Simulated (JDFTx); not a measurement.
The system is TlI.

```
CELL_PARAMETERS angstrom
4.19800 0.00000 0.00000
0.00000 4.19800 0.00000
0.00000 0.00000 4.19800
ATOMIC_POSITIONS crystal
Tl 0.00000 0.00000 0.00000
I 0.50000 0.50000 0.50000
```

- Program: JDFTx 1.7.0 (patched build)
- Task: single point
- Functional: PBEsol
- Potentials or basis: PseudoDojo-SR-PBEsol-0.4.1-standard with smoothed tails
- Cutoff: 952 eV
- Density cutoff: 7619 eV
- k mesh: 6 × 6 × 6
- Occupations: fermi-dirac, width 0.05 eV
- Spin: no spin polarisation

On this cell: pressure -0.9 GPa; largest force zero by symmetry; band gap on the k mesh 1.52 eV, indirect (least direct gap 1.87 eV).

The same run follows on a disturbed copy (atoms moved at random, drawn with an rms of 0.05 Å):

```
CELL_PARAMETERS angstrom
4.19800 0.00000 0.00000
0.00000 4.19800 0.00000
0.00000 0.00000 4.19800
ATOMIC_POSITIONS crystal
Tl 0.99900 0.99330 0.00599
I 0.49893 0.50474 0.49473
```

What changes?

The energy moves by +0.1 meV/atom; pressure -0.9 GPa; largest force 0.008 eV/Å; band gap on the k mesh 1.52 eV, indirect (least direct gap 1.87 eV).

Forces on the atoms (eV/Å):
```
Tl   0.000  0.005 -0.005
I    0.000 -0.005  0.005
```

Caveats: the empty levels aren't tightly converged; spin-orbit coupling is left out, which as a rule narrows the gap of such compounds by several tenths of an eV.

A k mesh can miss the band edges.

Timing: of two timed runs behind this (PBEsol single point; inputs of 2 atoms), the shorter needed 67 s of wall time and the longer 5.8 min, on one thread of AMD EPYC 7R43 (Zen 3). Launch command: `jdftx -c 1 -i TlI.in -o TlI.out`. The hosts were shared, so the times are rough.
